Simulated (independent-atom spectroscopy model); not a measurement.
# Electron backscattering and penetration of NbInS₂

Material: NbInS₂, density 5.347 g/cm³ (from a DFT-relaxed cell). Simulated by single-scattering Monte Carlo in a thick homogeneous target (6000 tracks per energy, so values carry statistical noise): Dirac partial-wave elastic cross sections of free atoms and continuous slowing down by the Joy-Luo formula, without straggling or secondary electrons. Tracks are followed down to 3 % of the beam energy or 100 eV, whichever is larger.

Beam tilt 0° from the normal.

| beam (keV) | backscatter coefficient | mean exit energy / beam energy | depth holding 99 % of tracks (nm) | median deposition depth (nm) | radius holding 90 % of exits (nm) |
| --- | --- | --- | --- | --- | --- |
| 3 | 0.32 | 0.70 | 88 | 27 | 44 |
| 7 | 0.33 | 0.71 | 330 | 97 | 170 |
| 30 | 0.35 | 0.71 | 3300 | 1000 | 1900 |

Run: 1.4 s of CPU time on 1 thread of Intel(R) Xeon(R) Processor @ 2.60GHz (shared host), peak memory 0.87 GiB.
